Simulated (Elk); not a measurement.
# Ta2C: other settings in Elk

Aim: repeat a run on Ta2C with other settings (swidth 0.004, lorbcnd True) and see what moves. The runs shown use Elk.

Method: DFT, PBE, all-electron APW+lo, core hole, Dirac cores, scalar-relativistic bands, in Elk 11.2.3 with local patches.

2 further runs of the same task are left out: 2 for a known fault of the program.

### Step 1. The system as given

It takes space group P-3m1 (No. 164, trigonal). The conventional cell has a = 3.106 Å, b = 3.106 Å, c = 4.946 Å, α = 90.00°, β = 90.00°, γ = 120.00°. Ta (site symmetry 3m) is surrounded by 3 C at 2.18 Å. C (site symmetry -3m) has 6 Ta at 2.18 Å as nearest neighbours.

As a file:

```cif
data_structure
_symmetry_space_group_name_H-M 'P-3m1'
_symmetry_Int_Tables_number 164
_cell_length_a 3.1059
_cell_length_b 3.1059
_cell_length_c 4.9464
_cell_angle_alpha 90.000
_cell_angle_beta 90.000
_cell_angle_gamma 120.000
_cell_volume 41.32
loop_
_atom_site_label
_atom_site_type_symbol
_atom_site_symmetry_multiplicity
_atom_site_Wyckoff_symbol
_atom_site_fract_x
_atom_site_fract_y
_atom_site_fract_z
_atom_site_occupancy
Ta1 Ta 2 d 0.33333 0.66667 0.25201 1
C1 C 1 a 0.00000 0.00000 0.00000 1
```

The file gives the conventional cell by its symmetry; the runs use the cell typed in the input.

Elk's input and logs are in atomic units (hartree, bohr).

Atoms are numbered in the order of the input: Ta1, Ta2, C3.

### Step 2. Reference

The input, elk.in:

```
tasks
  0

xctype
  20

rgkmax
  7.0

gmaxvr
  12.0

lmaxapw
  8

lmaxo
  6

lmaxi
  3

nrmtscf
  1.5

nempty
  5

epspot
  1e-06

epsengy
  1e-05

maxscl
  120

lradstp
  4

swidth
  0.003

sppath
  './'

avec
  5.86930037048 0.00000000000 0.00000000000
  -2.93465018524 5.08296322325 0.00000000000
  0.00000000000 0.00000000000 9.34734130285

atoms
  2
  'Ta.in'
  2
  0.333333333000 0.666666667000 0.252010000000   0.000 0.000 0.000
  0.666666667000 0.333333333000 0.747990000000   0.000 0.000 0.000
  'C_h1.in'
  1
  0.000000000000 0.000000000000 0.000000000000   0.000 0.000 0.000

ngridk
  9 9 5
```

The input, Ta.in:

```
 'Ta'                                       : spsymb
 'tantalum'                                 : spname
  -73.0000                                  : spzn
   329847.8435                              : spmass
  0.234082E-06    2.3800    44.8877    700    : rminsp, rmt, rmaxsp, nrmt
  21                                        : nstsp
   1   0   1   2.00000  T                   : nsp, lsp, ksp, occsp, spcore
   2   0   1   2.00000  T
   2   1   1   2.00000  T
   2   1   2   4.00000  T
   3   0   1   2.00000  T
   3   1   1   2.00000  T
   3   1   2   4.00000  T
   3   2   2   4.00000  T
   3   2   3   6.00000  T
   4   0   1   2.00000  T
   4   1   1   2.00000  T
   4   1   2   4.00000  T
   4   2   2   4.00000  T
   4   2   3   6.00000  T
   4   3   3   6.00000  F
   4   3   4   8.00000  F
   5   0   1   2.00000  F
   5   1   1   2.00000  F
   5   1   2   4.00000  F
   5   2   2   3.00000  F
   6   0   1   2.00000  F
   1                                        : apword
    0.1500   0  F                           : apwe0, apwdm, apwve
   0                                        : nlx
   7                                        : nlorb
   0   2                                    : lorbl, lorbord
    0.1500   0  F                           : lorbe0, lorbdm, lorbve
    0.1500   1  F
   1   2                                    : lorbl, lorbord
    0.1500   0  F                           : lorbe0, lorbdm, lorbve
    0.1500   1  F
   2   2                                    : lorbl, lorbord
    0.1500   0  F                           : lorbe0, lorbdm, lorbve
    0.1500   1  F
   3   2                                    : lorbl, lorbord
    0.1500   0  F                           : lorbe0, lorbdm, lorbve
    0.1500   1  F
   3   2                                    : lorbl, lorbord
    0.1500   0  F                           : lorbe0, lorbdm, lorbve
   -0.8655   0  T
   0   2                                    : lorbl, lorbord
    0.1500   0  F                           : lorbe0, lorbdm, lorbve
   -2.6690   0  T
   1   2                                    : lorbl, lorbord
    0.1500   0  F                           : lorbe0, lorbdm, lorbve
   -1.3498   0  T
```

The input, C_h1.in:

```
 'C_h1'    : spsymb
 'carbon'                                   : spname
  -6.0000    : spzn
   21894.16674                              : spmass
  0.816497E-06    1.5300    39.9481    300    : rminsp, rmt, rmaxsp, nrmt
   4                                        : nstsp
   1   0   1   1.00000  T    : nsp, lsp, ksp, occsp, spcore
   2   0   1   2.00000  F
   2   1   1   1.00000  F
   2   1   2   2.00000  F
   1                                        : apword
    0.1500   0  F                           : apwe0, apwdm, apwve
   0                                        : nlx
   3                                        : nlorb
   0   2                                    : lorbl, lorbord
    0.1500   0  F                           : lorbe0, lorbdm, lorbve
    0.1500   1  F
   1   2                                    : lorbl, lorbord
    0.1500   0  F                           : lorbe0, lorbdm, lorbve
    0.1500   1  F
   0   2                                    : lorbl, lorbord
    0.1500   0  F                           : lorbe0, lorbdm, lorbve
   -0.5012   0  T
```

Started as:

```console
$ OMP_NUM_THREADS=1 elk
```

The last loop of INFO.OUT:

```text
┌──────────────────┐
│ Loop number : 20 │
└──────────────────┘

Energies :
 Fermi                       :     0.51083026174426
 sum of occupied eigenvalues :     -19115.896308528
 electron kinetic            :      35111.257754060
 core electron kinetic       :      33923.868403071
 Coulomb                     :     -65751.540597598
 Coulomb potential           :     -53390.623436524
 nuclear-nuclear             :     -3034.2002644958
 electron-nuclear            :     -72104.706937725
 Hartree                     :      9387.3666046222
 Madelung                    :     -39056.228879337
 xc potential                :     -836.53062606417
 exchange                    :     -630.37452047735
 correlation                 :     -9.0859935459247
 electron entropic           :    -0.12096180401000E-02
 total energy                :     -31279.744567180

Density of states at Fermi energy :    42.58866004
 (states/Hartree/unit cell)

Estimated indirect band gap :   0.1877214881E-02
 from k-point 26 to k-point 36
Estimated direct band gap   :   0.2901403508E-02
 at k-point 2

Charges :
 core                        :    93.00000000
 valence                     :    59.00000000
 interstitial                :    6.447838368
 muffin-tins (core leakage)
  species : 1 (Ta)
   atom 1                    :    70.43633544     (  0.3689508006E-05)
   atom 2                    :    70.43633544     (  0.3689508006E-05)
  species : 2 (C_h1)
   atom 1                    :    4.679490750     (  0.6891309523E-05)
 total in muffin-tins        :    145.5521616
 total calculated charge     :    151.9982077
 total charge                :    152.0000000
 error                       :   0.1792256404E-02

┌──────────────────────────────┐
│ Self-consistent loop stopped │
└──────────────────────────────┘

Wrote STATE.OUT
```

Wall time 44 s (1 thread of AMD EPYC 7R43 (Zen 3), shared host); peak memory 0.06 GiB.

Result: no gap.

### Step 3. With swidth 0.004, lorbcnd True

elk.in: that of step 2 with these lines changed.

```diff
@@ -40,3 +40,6 @@
 swidth
-  0.003
+  0.004
+
+lorbcnd
+  .true.
```

Ta.in is that of step 2.

C_h1.in is that of step 2.

Started as:

```console
$ OMP_NUM_THREADS=1 elk
```

Standard output:

```text
┌─────────────────────────────────┐
│ Elk code version 11.2.3 started │
└─────────────────────────────────┘

Info(readinput): the functional depends on the density's gradient
 twice the muffin-tin radial points are taken where nrmtscf is not given

┌──────────────────┐
│ Current task : 0 │
└──────────────────┘

┌──────────────────┐
│ Elk code stopped │
└──────────────────┘
```

INFO.OUT:

```text
┌─────────────────────────┐
│ Elk code version 11.2.3 │
└─────────────────────────┘

All units are atomic (Hartree, Bohr, etc.)

┌─────────────────────────────────────────────────┐
│ Ground-state run starting from atomic densities │
└─────────────────────────────────────────────────┘

Lattice vectors :
   5.869300370       0.000000000       0.000000000
  -2.934650185       5.082963223       0.000000000
   0.000000000       0.000000000       9.347341303

Reciprocal lattice vectors :
   1.070516912      0.6180632272      -0.000000000
   0.000000000       1.236126454       0.000000000
   0.000000000      -0.000000000      0.6721895675

Unit cell volume      :    278.8633266
Brillouin zone volume :   0.8895046061

Muffin-tin inner radius fraction :   0.1000000000E-01

Nuclei treated as point charges

Species : 1 (Ta)
 parameters loaded from : Ta.in
 name : tantalum
 nuclear charge    :   -73.00000000
 electronic charge :    73.00000000
 atomic mass :    329847.8435
 muffin-tin radius :    2.380000000
 number of radial points in muffin-tin :   1049
 inner part over the whole radius :   0.9966579341E-02
 number on inner part of muffin-tin    :    757
 approximate nuclear radius :   0.1005189763E-03
 number of mesh points to nuclear radius :    411
 atomic positions (lattice), magnetic fields (Cartesian) :
  1 :   0.33333333 -0.33333333  0.25201000    0.00000000  0.00000000  0.00000000
  2 :  -0.33333333  0.33333333 -0.25201000    0.00000000  0.00000000  0.00000000

Species : 2 (C_h1)
 parameters loaded from : C_h1.in
 name : carbon
 nuclear charge    :   -6.000000000
 electronic charge :    6.000000000
 atomic mass :    21894.16674
 muffin-tin radius :    1.530000000
 number of radial points in muffin-tin :    449
 inner part over the whole radius :   0.9654754162E-02
 number on inner part of muffin-tin    :    309
 approximate nuclear radius :   0.4747601631E-04
 number of mesh points to nuclear radius :    136
 atomic positions (lattice), magnetic fields (Cartesian) :
  1 :   0.00000000  0.00000000  0.00000000    0.00000000  0.00000000  0.00000000

Total number of atoms per unit cell :    3
Total muffin-tin volume :    127.9429149
 ratio of muffin-tin to unit cell volume :   0.4588015084

Spin treatment :
 spin-unpolarised

Number of Bravais lattice symmetries :   24
Number of crystal symmetries         :   12
Crystal has inversion symmetry
Real symmetric eigensolver will be used

k-point grid :      9     9     5
k-point offset :    0.000000000       0.000000000       0.000000000
k-point set is reduced with full crystal symmetry group
Total number of k-points :       50

Muffin-tin radius times maximum |G+k| :    7.000000000
 using average radius
Maximum |G+k| for APW functions       :    3.338632750
Maximum (1/2)|G+k|²                   :    5.573234321
Maximum |G| for potential and density :    12.00000000
Constant for pseudocharge density :    7
 order of it for each species :   14  14
 order of it for pair densities of each species (exact exchange by exxq0 0: 14) :   13   4
Radial integration step length :    4

G-vector grid sizes :     24    24    36
Number of G-vectors :     8147

Maximum angular momentum used for
 APW functions            :    8
 outer part of muffin-tin :    6
 inner part of muffin-tin :    3

Total nuclear charge    :   -152.0000000
Total core charge       :    93.00000000
Total valence charge    :    59.00000000
Total excess charge     :    0.000000000
Total electronic charge :    152.0000000

Effective Wigner radius, rₛ :   0.7594276445

Number of empty states         :     15
Total number of valence states :     45
Total number of core states    :     94

Conduction state local-orbitals added automatically
Third-order local-orbitals added for an l without core states : F
Total number of local-orbitals :    206

Exchange-correlation functional :     20     0     0
 Perdew-Burke-Ernzerhof, Phys. Rev. Lett. 77, 3865 (1996)
 gradient requirement :    1
 generalised gradient approximation (GGA)

Smearing type :    3
 Fermi-Dirac
Smearing width :   0.4000000000E-02
Effective electronic temperature (K) :    1263.100099

Mixing type :    3
 Broyden mixing, J. Phys. A: Math. Gen. 17, L317 (1984)

Kohn-Sham potential initialised from atomic data

┌──────────────────────────────┐
│ Self-consistent loop started │
└──────────────────────────────┘

┌─────────────────┐
│ Loop number : 1 │
└─────────────────┘

Energies :
 Fermi                       :     0.37173328280224
 sum of occupied eigenvalues :     -19127.647109733
 electron kinetic            :      35101.715026544
 core electron kinetic       :      33924.076950101
 Coulomb                     :     -65743.356839783
 Coulomb potential           :     -53406.502692755
 nuclear-nuclear             :     -3034.2002644958
 electron-nuclear            :     -72072.036630615
 Hartree                     :      9362.8800553276
 Madelung                    :     -39040.105493406
 xc potential                :     -822.85944352204
 exchange                    :     -630.05785280476
 correlation                 :     -9.0702700548998
 electron entropic           :    -0.19901556968648E-02
 total energy                :     -31280.771926255

Density of states at Fermi energy :    39.05407442
 (states/Hartree/unit cell)

Estimated indirect band gap :   0.7005232105E-03
 from k-point 20 to k-point 1
Estimated direct band gap   :   0.1688066862E-02
 at k-point 20

Charges :
 core                        :    93.00000000
 valence                     :    59.00000000
 interstitial                :    6.507098001
 muffin-tins (core leakage)
  species : 1 (Ta)
   atom 1                    :    70.07679914     (  0.3963387847E-05)
   atom 2                    :    70.07679914     (  0.3963387847E-05)
  species : 2 (C_h1)
   atom 1                    :    5.339303721     (  0.6750738523E-05)
 total in muffin-tins        :    145.4929020
 total calculated charge     :    151.9975507
 total charge                :    152.0000000
 error                       :   0.2449306638E-02

┌─────────────────┐
│ Loop number : 2 │
└─────────────────┘

Energies :
 Fermi                       :     0.37287338179868
 sum of occupied eigenvalues :     -19127.752595247
 electron kinetic            :      35101.962821236
 core electron kinetic       :      33924.039281929
 Coulomb                     :     -65743.682089384
 Coulomb potential           :     -53406.112116598
 nuclear-nuclear             :     -3034.2002644958
 electron-nuclear            :     -72073.080080701
 Hartree                     :      9363.5982558130
 Madelung                    :     -39040.626031085
 xc potential                :     -823.60329988514
 exchange                    :     -630.06740745971
 correlation                 :     -9.0707584239905
 electron entropic           :    -0.19835213445604E-02
 total energy                :     -31280.859417553

Density of states at Fermi energy :    38.88424550
 (states/Hartree/unit cell)

Estimated indirect band gap :   0.6638342325E-03
 from k-point 28 to k-point 1
Estimated direct band gap   :   0.2184069801E-02
 at k-point 20

Charges :
 core                        :    93.00000000
 valence                     :    59.00000000
 interstitial                :    6.510403431
 muffin-tins (core leakage)
  species : 1 (Ta)
   atom 1                    :    70.08519786     (  0.3955479770E-05)
   atom 2                    :    70.08519786     (  0.3955479770E-05)
  species : 2 (C_h1)
   atom 1                    :    5.319200858     (  0.6761944807E-05)
 total in muffin-tins        :    145.4895966
 total calculated charge     :    151.9975715
 total charge                :    152.0000000
 error                       :   0.2428479412E-02

RMS change in Kohn-Sham potential (target) :    1.355808623     (  0.1000000000E-05)
Absolute change in total energy (target)   :   0.8749129793E-01 (  0.1000000000E-04)

[... loops left out ...]

┌──────────────────┐
│ Loop number : 19 │
└──────────────────┘

Energies :
 Fermi                       :     0.51119855377708
 sum of occupied eigenvalues :     -19115.569248875
 electron kinetic            :      35111.359407424
 core electron kinetic       :      33923.817635069
 Coulomb                     :     -65751.634238029
 Coulomb potential           :     -53390.388437635
 nuclear-nuclear             :     -3034.2002644958
 electron-nuclear            :     -72105.097624397
 Hartree                     :      9387.6636508637
 Madelung                    :     -39056.440019211
 xc potential                :     -836.54021866402
 exchange                    :     -630.38284836219
 correlation                 :     -9.0862115170491
 electron entropic           :    -0.20253399175466E-02
 total energy                :     -31279.745915824

Density of states at Fermi energy :    39.87238593
 (states/Hartree/unit cell)

Estimated indirect band gap :   0.1873286617E-02
 from k-point 26 to k-point 36
Estimated direct band gap   :   0.2911667424E-02
 at k-point 2

Charges :
 core                        :    93.00000000
 valence                     :    59.00000000
 interstitial                :    6.448498600
 muffin-tins (core leakage)
  species : 1 (Ta)
   atom 1                    :    70.43563061     (  0.3695092332E-05)
   atom 2                    :    70.43563061     (  0.3695092332E-05)
  species : 2 (C_h1)
   atom 1                    :    4.680240171     (  0.6891846157E-05)
 total in muffin-tins        :    145.5515014
 total calculated charge     :    151.9982006
 total charge                :    152.0000000
 error                       :   0.1799366678E-02

RMS change in Kohn-Sham potential (target) :   0.2044303113E-07 (  0.1000000000E-05)
Absolute change in total energy (target)   :   0.1833490387E-05 (  0.1000000000E-04)

Convergence targets achieved

┌──────────────────┐
│ Loop number : 20 │
└──────────────────┘

Energies :
 Fermi                       :     0.51119855490717
 sum of occupied eigenvalues :     -19115.569249078
 electron kinetic            :      35111.359407312
 core electron kinetic       :      33923.817635052
 Coulomb                     :     -65751.634237980
 Coulomb potential           :     -53390.388437532
 nuclear-nuclear             :     -3034.2002644958
 electron-nuclear            :     -72105.097624429
 Hartree                     :      9387.6636509450
 Madelung                    :     -39056.440019214
 xc potential                :     -836.54021885803
 exchange                    :     -630.38284836248
 correlation                 :     -9.0862115168055
 electron entropic           :    -0.20253399273816E-02
 total energy                :     -31279.745915887

Density of states at Fermi energy :    39.87238610
 (states/Hartree/unit cell)

Estimated indirect band gap :   0.1873286906E-02
 from k-point 26 to k-point 36
Estimated direct band gap   :   0.2911667426E-02
 at k-point 2

Charges :
 core                        :    93.00000000
 valence                     :    59.00000000
 interstitial                :    6.448498588
 muffin-tins (core leakage)
  species : 1 (Ta)
   atom 1                    :    70.43563062     (  0.3695091671E-05)
   atom 2                    :    70.43563062     (  0.3695091671E-05)
  species : 2 (C_h1)
   atom 1                    :    4.680240172     (  0.6891846318E-05)
 total in muffin-tins        :    145.5515014
 total calculated charge     :    151.9982006
 total charge                :    152.0000000
 error                       :   0.1799366686E-02

┌──────────────────────────────┐
│ Self-consistent loop stopped │
└──────────────────────────────┘

Wrote STATE.OUT
```

Wall time 61 s (1 thread of AMD EPYC 7R43 (Zen 3), shared host); peak memory 0.07 GiB.

Result: no gap.

### Step 4. Comparison

| run | total energy (Ha) | sphere charge Ta1 (e) | sphere charge C3 (e) |
| --- | --- | --- | --- |
| reference (PBE) | -31279.7446 | 70.436 | 4.679 |
| changed (PBE) | -31279.7459 | 70.436 | 4.680 |

### Step 5. Outcome

| quantity | value |
| --- | --- |
| change of total energy | -12.2 meV/atom |
| largest change of a sphere charge | 0.001 e |
| gap | none → none |

What this shows: The total energy moves by -12.2 meV/atom. Sphere charges move by at most 0.001 e. More than one setting changed, so the shift can have more than one cause.
